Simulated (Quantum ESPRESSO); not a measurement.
The system is TiAu.

```
CELL_PARAMETERS angstrom
2.98648 0.00000 0.00000
-1.49324 2.58636 0.00000
0.00000 0.00000 4.55402
ATOMIC_POSITIONS crystal
Au 0.33333 0.66667 0.50000
Ti 0.00000 0.00000 0.00000
```

Measurements of this composition are mostly on another form, of space group No. 51.

Base run:

| Quantity | Value |
| --- | --- |
| Program | Quantum ESPRESSO 7.5 |
| Functional | PBE |
| Potentials or basis | SSSP 1.3 efficiency PBE |
| Cutoff | 816 eV |
| Density cutoff | 5987 eV |
| k mesh | 10 × 10 × 6 |
| Occupations | fermi-dirac, width 0.05 eV |
| Spin | no spin polarisation |

Its results: band gap on the k mesh none (metal or under the smearing width); pressure -1.5 GPa.

The run is repeated on the same cell with these changes: functional from PBE to PBEsol; potentials or basis from SSSP 1.3 efficiency PBE to GBRV 1.5 PBEsol; cutoff from 816 eV to 612 eV; density cutoff from 5987 eV to 4898 eV; valence electrons from 31 to 23. What comes out?

Band gap on the k mesh none (metal or under the smearing width); pressure -7.5 GPa.

Wall time of the runs with 2 atoms in the input: PBEsol single point, 21 s on 2 MPI ranks of Arm Neoverse V2; PBE single point, 44 s on one thread of Intel Xeon 6975P-C (Granite Rapids). This isn't a like-for-like benchmark. The hosts were shared with other jobs.
